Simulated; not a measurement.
# ZnSe2: the band gap up the ladder of functionals

An exercise on one series of results from a longer session: the logs are not shown, and one member is left open.

Code: an electronic-structure code. PAW datasets, plane waves. No spin polarisation and no zero-point or thermal motion.

**Starting point**

The cell was relaxed beforehand with r2SCAN.

The symmetry is Pa-3 (No. 205, cubic); conventional cell a = 6.308 Å, 20.92 Å³ an atom. Near Zn stand 6 Se at 2.65 Å; near Se stand 1 Se at 2.37 Å and 3 Zn at 2.65 Å.

Structure file:

Space group Pa-3 (No. 205). a = 6.308 Å, b = 6.308 Å, c = 6.308 Å, α = 90.00°, β = 90.00°, γ = 90.00°
| atom | site | symmetry | x | y | z |
| --- | --- | --- | --- | --- | --- |
| Zn | 4a | .-3. | 0.5000 | 0.5000 | 0.0000 |
| Se | 8c | .3. | 0.1083 | 0.8917 | 0.3917 |

Set-up of the first run:

Contents of input.yaml:

```yaml
crystal:
  lattice:
    - [6.3078629344, 0.0, 0.0]
    - [0.0, 6.3078629344, 0.0]
    - [0.0, 0.0, 6.3078629344]
  atoms:
    - { symbol: Zn, position: [0.5, 0.5, 0.0] }
    - { symbol: Zn, position: [0.5, 0.0, 0.5] }
    - { symbol: Zn, position: [0.0, 0.5, 0.5] }
    - { symbol: Zn, position: [0.0, 0.0, 0.0] }
    - { symbol: Se, position: [0.108312653, 0.891687347, 0.391687347] }
    - { symbol: Se, position: [0.891687347, 0.391687347, 0.108312653] }
    - { symbol: Se, position: [0.391687347, 0.108312653, 0.891687347] }
    - { symbol: Se, position: [0.608312653, 0.608312653, 0.608312653] }
    - { symbol: Se, position: [0.891687347, 0.108312653, 0.608312653] }
    - { symbol: Se, position: [0.108312653, 0.608312653, 0.891687347] }
    - { symbol: Se, position: [0.608312653, 0.891687347, 0.108312653] }
    - { symbol: Se, position: [0.391687347, 0.391687347, 0.391687347] }
kpoints:
  mp_grid: { grid: [4, 4, 4] }
  band_path:
    path:
      - [[0.0, 0.0, 0.0], [2.218498507548e-50, 0.5, 0.0], [0.5, 0.5, 0.0], [0.0, 0.0, 0.0], [0.5, 0.5, 0.5], [2.218498507548e-50, 0.5, 0.0]]
      - [[0.5, 0.5, 0.5], [0.5, 0.5, 0.0], [0.5, 7.327730349509e-34, 0.0]]
    npoints: 10
hamiltonian:
  xc: pbe
scf:
  occupations: { method: fermi_dirac, width: 0.02 }
  n_extra_bands: 7
output:
  forces: true
  stress: true
  eigenvalues: true
```

Steps of the session up to this table: Band structure with PBE; r2SCAN; HSE06 at the same geometry; PBE+SOC; PBE0 at the same geometry.

One of the session's tables, all rows but one given; the rest of the session is left out.

| level | gap (eV) |
| --- | --- |
| PBE | 0.76 |
| r2SCAN | 1.15 |
| HSE06 | 1.69 |
| PBE+SOC | ? |
| PBE0 | 2.31 |

Estimate the missing values for PBE+SOC.

**Answer.** gap (eV): 0.74. In the column «gap (eV)» it is the lowest.

Meshes: PBE 4×4×4, r2SCAN 4×4×4, HSE06 2×2×2, PBE+SOC 4×4×4, PBE0 2×2×2

Against HSE06, PBE is short by 0.93 eV, at 45 % of it, and r2SCAN 68 %. PBE0 lies 0.62 eV above HSE06, which differs from it by screening the long-range exchange.

To keep in mind: Warnings in the runs' records: stress scf threshold loose, stress exchange threshold loose.

Cost: 5 timed runs behind this (inputs of 12 atoms) took 6.1 to 49 s of wall time each (median 15 s), on one NVIDIA H100 GPU, with 2 threads of AMD EPYC 7R13 (Zen 3). Of these: r2SCAN single point, 6.1 s; PBE band structure, 7.8 s; PBE0 single point, 43 s; HSE06 single point, 49 s. The times give a sense of scale, and aren't a controlled comparison. The hosts were shared, and the program was a development build.
